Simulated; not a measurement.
**KF (Carobbiite): the effect of functional**

KF (Carobbiite):

```
K F
1.0
     0.00000    2.67185    2.67185
     2.67185    0.00000    2.67185
     2.67185    2.67185    0.00000
K F
1 1
Direct
  0.00000 0.00000 0.00000
  0.50000 0.50000 0.50000
```

Alike in all runs:

* Program: an electronic-structure code
* Task: band structure
* Potentials or basis: all-electron LAPW, scalar-relativistic
* Basis error allowed: 0.001 eV/atom
* k mesh: 9 × 9 × 9
* Occupations: fermi-dirac, width 0.05 eV
* Spin: no spin polarisation

```tsv
functional	cutoff	gap on the mesh (eV)	pressure (GPa)
PBEsol	203 eV (chosen from the basis error)	6.04	-0.7
LDA	202 eV (chosen from the basis error)	5.80	-3.5
r2SCAN	204 eV (chosen from the basis error)	?	?
```

What does the run with functional r2SCAN give?

gap on the mesh 6.83 eV; pressure -0.5 GPa.

Time and hardware: 3 timed runs behind this (inputs of 2 atoms) took 8.6 to 11 s of wall time each, on one thread of Arm Neoverse V1. The hosts were shared, and the program was a development build.
